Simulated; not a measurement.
# GaP at several levels of theory

One geometry, relaxed with PBE, and single points on it; plane waves with PAW potentials, scalar-relativistic unless the row names spin-orbit coupling. No spin polarisation. Meshes are on the primitive cell of 4 atoms. Gaps are the least over mesh and band path; pressure is positive in compression. Smearing is Gaussian, 0.02 eV.

```yaml
crystal:
  lattice:
    - [3.88110, 0.00000, 0.00000]
    - [-1.94055, 3.36113, 0.00000]
    - [0.00000, 0.00000, 6.39383]
  atoms:
    - { symbol: Ga, position: [0.66667, 0.33333, 0.49995] }
    - { symbol: Ga, position: [0.33333, 0.66667, 0.99995] }
    - { symbol: P, position: [0.66667, 0.33333, 0.87405] }
    - { symbol: P, position: [0.33333, 0.66667, 0.37405] }
```

```json
{"level": "PBE", "cutoff (eV)": "420", "k mesh": "12×12×4", "gap (eV)": "1.29", "pressure (GPa)": "0.0", "rough cost with bands (core-min)": "1.6"}
```

Task: What do r2SCAN, PBE with spin-orbit coupling, LDA give on the same cell?

Result:
```
                       level cutoff (eV) k mesh gap (eV) pressure (GPa) rough cost with bands (core-min)
                      r2SCAN          500  12×12×4      1.65            -2.4                               2.4
PBE with spin-orbit coupling          420  12×12×4      1.26             0.0                               2.3
                         LDA          420  12×12×4      1.11            -4.9                               1.6
```

This wurtzite form isn't the usual stable structure of the compound.

Hardware for the timed runs behind this: one thread of Arm Neoverse V1. The hosts were shared with other jobs. The program was a development build.
